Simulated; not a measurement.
YbGe₂Ru₂, a database entry at a rescaled volume

```
Ge Ru Yb
1.0
     0.00000    4.18387    0.00000
     4.18387    0.00000    0.00000
     2.09193    2.09193   -4.85928
Ge Ru Yb
2 2 1
Direct
  0.37500 0.37500 0.25000
  0.62500 0.62500 0.75000
  0.75000 0.25000 0.50000
  0.25000 0.75000 0.50000
  0.00000 0.00000 0.00000
```

Method: PBE, no spin polarisation; PAW, plane waves to 420 eV, 6×6×6 Γ-centred mesh, fermi-dirac occupations (width 0.1 eV), atoms fixed.

(1) What does the stress say?

(2) Metal or insulator?

(3) Which element gives electrons and which takes them?

(4) Describe some of the short contacts.

(5) Which atom feels the largest force, and which way?

Origin: a database entry at a rescaled volume. Caveats: no spin polarisation, so a magnetic state may lie lower; f levels without a U or exact exchange are poorly placed.

Answers

(1) The pressure is 8.0 GPa (compression positive), so with the atoms held at these fractions the cell would first expand. The principal stresses 6.9, 6.9, 10.2 GPa differ, so its shape would change too.

(2) It is a metal, with about 3.7 states/eV a cell as the mean within 0.25 eV of the Fermi level, mostly Ru d (49 %) and Yb f (27 %).

(3) Bader charges in e: Yb +1.44, Ge -0.14, Ru -0.58. In the mean Yb gives up most and Ru takes most.

(4) Ge–Ru at 2.42 Å: least valence density 0.53 e/Å³ and ELF 0.40 there. Ge–Ge at 2.43 Å: least valence density 0.48 e/Å³ and ELF 0.65 there. Yb–Ge at 3.20 Å: least valence density 0.13 e/Å³ and ELF 0.12 there. Both are smooth PAW fields, read partly inside the augmentation spheres.

(5) The largest is on Ge2 (and as large on other atoms): 0.49 eV/Å, components (0.00, 0.00, 0.49). It makes 60° with the line to a nearest neighbour, Ru3 at 2.42 Å.

Cost: the run behind this (5 atoms in its input) needed 55 s on one thread of Arm Neoverse V2. Launch command: `dft run input.yaml --threads 1 --pin off --max-ram 2560MiB --backend cpu --events-out ev --progress --plain --runs-dir out`. The host was shared, so the time is rough. The program was a development build.
